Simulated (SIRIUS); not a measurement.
# AlP (F-43m) in SIRIUS: reference runs

How does AlP come out in PBE? The cell is run as given and disturbed.

Everything below comes from runs of SIRIUS 7.10.0. Logs are shortened: lines on timing, memory, paths and dates and some standing lists are left out, and cuts for length are marked. The log counts tension as positive stress, the text compression.

**Measured values to compare with.**

A printed reference work, monograph reports, for a bulk crystal of AlP at 300 K: band gap 2.45 eV.

The results are compared with them further down.

**1. The crystal as given**

It takes space group F-43m (No. 216, cubic). Conventional cell: a = 5.451 Å, b = 5.451 Å, c = 5.451 Å, α = 90.00°, β = 90.00°, γ = 90.00°. P (site symmetry -43m) is surrounded by 4 Al at 2.36 Å. Around Al (site symmetry -43m) lie 4 P at 2.36 Å.

**2. Single point, PBE**

Contents of sirius.json:

```json
{
  "control": {
    "processing_unit": "cpu",
    "verbosity": 2,
    "num_bands_to_print": 10,
    "print_forces": true,
    "print_stress": true
  },
  "parameters": {
    "electronic_structure_method": "pseudopotential",
    "xc_functionals": ["XC_GGA_X_PBE", "XC_GGA_C_PBE"],
    "gk_cutoff": 6.7,
    "pw_cutoff": 13.4,
    "ngridk": [8, 8, 8],
    "shiftk": [0, 0, 0],
    "smearing": "fermi_dirac",
    "smearing_width": 0.0018374661,
    "num_bands": 10,
    "num_mag_dims": 0,
    "num_dft_iter": 100,
    "energy_tol": 1e-08,
    "density_tol": 1e-06
  },
  "iterative_solver": {
    "type": "davidson",
    "min_tolerance": 1e-10
  },
  "mixer": {
    "type": "anderson",
    "beta": 0.7,
    "max_history": 8
  },
  "settings": {
    "tol_ne": 1e-10
  },
  "unit_cell": {
    "lattice_vectors": [
      [0.0, 5.150448552668, 5.150448552668],
      [5.150448552668, 0.0, 5.150448552668],
      [5.150448552668, 5.150448552668, 0.0]
    ],
    "atom_coordinate_units": "lattice",
    "atom_types": ["P", "Al"],
    "atom_files": {
      "P": "P.json",
      "Al": "Al.json"
    },
    "atoms": {
      "P": [
        [0.75, 0.75, 0.75]
      ],
      "Al": [
        [0.0, 0.0, 0.0]
      ]
    }
  }
}
```

Potentials or basis: PseudoDojo 0.4.1 PBE standard (scalar relativistic).

Started as:

```console
> upf_to_json P.upf
> upf_to_json Al.upf
> OMP_NUM_THREADS=1 sirius.scf --input=sirius.json --output=out.json --task=0
```

Standard output:

```text
[info] SIRIUS version : 7.10.0
[info] number of MPI ranks           : 1
[info] MPI grid                      : 1 1
[info] maximum number of OMP threads : 1
[fft] FFT context for density and potential
[fft] =====================================
[fft]   comm size                             : 1
[fft]   plane wave cutoff                     : 13.4
[fft]   grid size                             : 36 36 36   total : 46656
[fft]   grid limits                           : -17 18   -17 18   -17 18
[fft]   number of G-vectors within the cutoff : 5509
[fft]   local number of G-vectors             : 5509
[fft]   number of G-shells                    : 330
[fft] FFT context for coarse grid
[fft] =====================================
[fft]   comm size                             : 1
[fft]   plane wave cutoff                     : 13.4
[fft]   grid size                             : 36 36 36   total : 46656
[fft]   grid limits                           : -17 18   -17 18   -17 18
[fft]   number of G-vectors within the cutoff : 5509
[fft]   local number of G-vectors             : 5509
[fft]   number of G-shells                    : 330
[unit cell] lattice vectors
[unit cell]   a1 :       0.0000000000      5.1504485527      5.1504485527
[unit cell]   a2 :       5.1504485527      0.0000000000      5.1504485527
[unit cell]   a3 :       5.1504485527      5.1504485527      0.0000000000
[unit cell] reciprocal lattice vectors
[unit cell]   b1 :      -0.6099648645      0.6099648645      0.6099648645
[unit cell]   b2 :       0.6099648645     -0.6099648645      0.6099648645
[unit cell]   b3 :       0.6099648645      0.6099648645     -0.6099648645
[unit cell] unit cell volume :       273.25313665 [a.u.^3]
[unit cell] 1/sqrt(omega)    :         0.06049471
[unit cell] MT volume        :         0.00000000 ( 0.00%)
[unit cell] IT volume        :       273.25313665 (100.00%)
[unit cell] number of atom types : 2
[unit cell] type id : 0 symbol :  P mt_radius :  12.970000 num_atoms : 1
[unit cell] type id : 1 symbol : Al mt_radius :  18.750000 num_atoms : 1
[unit cell] total number of atoms : 2
[unit cell] number of symmetry classes : 2
[unit cell] number of PAW atoms : 0
[unit cell] atom id  type id  class id             position                      vector_field
[unit cell] ------------------------------------------------------------------------------------------
[unit cell]      0        0        0      0.75000   0.75000   0.75000      0.00000   0.00000   0.00000
[unit cell]      1        1        1      0.00000   0.00000   0.00000      0.00000   0.00000   0.00000
[unit cell] atom id         position (Cartesian, a.u.)
[... 365 lines left out ...]
[find] hartree contribution           :       0.91889316
[find] xc contribution                :      -3.15340405
[find] ewald contribution             :      -8.73435526
[find] PAW contribution               :       0.00000000
[find] smearing (-TS)                 :      -0.00000000
[find] SCF correction                 :       0.00000000
[find] Total energy                   :      -9.28840137 (Ha),     -18.57680274 (Ry)
[find] Free energy (E-TS)             :      -9.28840137 (Ha),     -18.57680274 (Ry)
[find] band gap (eV)                  :       1.56617434
[find] Efermi                         :       0.21579875
[find] iteration : 15, RMS : 4.319966403175e-09, energy difference : -3.366196210663e-12
[find] Hartree energy of density residual : 3.708641157914e-15
[find] bands are converged : false
[find] iterative solver converged : true
[find] converged after 16 SCF iterations!
[find] Charges and magnetic moments
[find] --------------------------------------------------------------------------------
[find] total charge          : 8.000000
[find] Energy
[find] --------------------------------------------------------------------------------
[find] valence_eval_sum               :       0.18284854
[find] <rho|V^{XC}>                   :      -3.33540255
[find] <rho|E^{XC}>                   :      -3.15340405
[find] <mag|B^{XC}>                   :       0.00000000
[find] <rho|V^{H}>                    :       1.83778631
[find] one-electron contribution      :       1.68046478 (Ha),       3.36092957 (Ry)
[find] hartree contribution           :       0.91889316
[find] xc contribution                :      -3.15340405
[find] ewald contribution             :      -8.73435526
[find] PAW contribution               :       0.00000000
[find] smearing (-TS)                 :      -0.00000000
[find] SCF correction                 :       0.00000000
[find] Total energy                   :      -9.28840137 (Ha),     -18.57680274 (Ry)
[find] Free energy (E-TS)             :      -9.28840137 (Ha),     -18.57680274 (Ry)
[find] band gap (eV)                  :       1.56617434
[find] Efermi                         :       0.21579875
[ground_state] === stress tensor components [kbar] ===
[ground_state] === stress_kin ===
[ground_state] -2441.233466   -0.000000    0.000000
[ground_state]    -0.000000-2441.233466    0.000000
[ground_state]     0.000000    0.000000-2441.233466
[ground_state] === stress_har ===
[ground_state]  -329.789035   -0.000000    0.000000
[ground_state]    -0.000000 -329.789035    0.000000
[ground_state]     0.000000    0.000000 -329.789035
[ground_state] === stress_ewald ===
[ground_state]  3134.743766    0.000000    0.000000
[ground_state]     0.000000 3134.743766   -0.000000
[ground_state]     0.000000   -0.000000 3134.743766
[ground_state] === stress_vloc ===
[ground_state]   746.036560    0.000000    0.000000
[ground_state]     0.000000  746.036560   -0.000000
[ground_state]     0.000000   -0.000000  746.036560
[ground_state] === stress_xc ===
[ground_state]   216.302545    0.000000    0.000000
[ground_state]     0.000000  216.302545   -0.000000
[ground_state]     0.000000   -0.000000  216.302545
[ground_state] === stress_core ===
[ground_state]   736.847659    0.000000    0.000000
[ground_state]     0.000000  736.847659   -0.000000
[ground_state]     0.000000   -0.000000  736.847659
[ground_state] === stress_nonloc ===
[ground_state] -2089.586979   -0.000000    0.000000
[ground_state]    -0.000000-2089.586979    0.000000
[ground_state]     0.000000    0.000000-2089.586979
[ground_state] === stress_us_nl ===
[ground_state] -2089.586979   -0.000000    0.000000
[ground_state]    -0.000000-2089.586979    0.000000
[ground_state]     0.000000    0.000000-2089.586979
[ground_state] === stress_total ===
[ground_state]   -26.678950   -0.000000    0.000000
[ground_state]    -0.000000  -26.678950    0.000000
[ground_state]     0.000000    0.000000  -26.678950
[ground_state] ==== total Forces in Ha/bohr =====
[ground_state] atom:    0, force:       0.0000000     -0.0000000      0.0000000
[ground_state] atom:    1, force:       0.0000000     -0.0000000      0.0000000
[ground_state] ==== ultrasoft contribution from Qij =====
[ground_state] atom:    0, force:       0.0000000      0.0000000      0.0000000
[ground_state] atom:    1, force:       0.0000000      0.0000000      0.0000000
[ground_state] ==== non-local contribution from Beta-projector =====
[ground_state] atom:    0, force:       0.0000000      0.0000000      0.0000000
[ground_state] atom:    1, force:       0.0000000      0.0000000      0.0000000
[ground_state] ==== contribution from local potential =====
[ground_state] atom:    0, force:       0.0000000      0.0000000      0.0000000
[ground_state] atom:    1, force:       0.0000000      0.0000000      0.0000000
[ground_state] ==== contribution from core density =====
[ground_state] atom:    0, force:       0.0000000      0.0000000     -0.0000000
[ground_state] atom:    1, force:      -0.0000000     -0.0000000      0.0000000
[ground_state] ==== Ewald forces from ions =====
[ground_state] atom:    0, force:      -0.0000000     -0.0000000      0.0000000
[ground_state] atom:    1, force:       0.0000000     -0.0000000      0.0000000
[~DFT_ground_state] local op. applied: 11374
[~DFT_ground_state] evp. work count: 4982.23
[~DFT_ground_state] number of iterative solver steps: 1430
```

It took 15 s on 1 thread of Arm Neoverse V1, shared host; peak memory 0.18 GiB.

What came out:

```yaml
Free_energy: -252.7503 eV
Pressure: 2.7 GPa
Band_gap_on_the_k_mesh: 1.57 eV
```

**3. Single point, PBE (atoms moved at random, drawn with an rms of 0.05 Å)**

sirius.json, as its differences from that of step 2:

```diff
@@ -49,6 +49,6 @@
       "P": [
-        [0.75, 0.75, 0.75]
+        [0.76755, 0.748622, 0.730921]
       ],
       "Al": [
-        [0.0, 0.0, 0.0]
+        [0.003879, -0.008762, -0.00151]
       ]
```

Potentials or basis: PseudoDojo 0.4.1 PBE standard (scalar relativistic).

Started as:

```console
> upf_to_json P.upf
> upf_to_json Al.upf
> OMP_NUM_THREADS=1 sirius.scf --input=sirius.json --output=out.json --task=0
```

It took 1.9 min on 1 thread of Arm Neoverse V1, shared host; peak memory 0.74 GiB.

Results (log left out):

- Free energy: -252.7279 eV
- Pressure: 2.8 GPa
- Largest force: 0.704 eV/Å
- Band gap on the k mesh: 1.39 eV

Forces in eV/Å, atoms in the order of the input:
```
P    0.312  0.163 -0.609
Al  -0.312 -0.163  0.609
```

Stress tensor (GPa, compression positive):
```
 2.86  2.08 -0.52
 2.08  2.89 -1.05
-0.52 -1.05  2.71
```

**4. How close it comes**

Step 2. A measured gap of AlP is 2.45 eV (300 K; a printed reference work, monograph); the calculated 1.57 eV misses it by -0.88 eV. 2 values of this kind are on record (2.45 to 2.505 eV); this one was drawn at random. The value is that of PBE on a finite k mesh, which can miss the band edges, without temperature or zero-point motion. Semilocal functionals fall short of measured gaps as a rule.
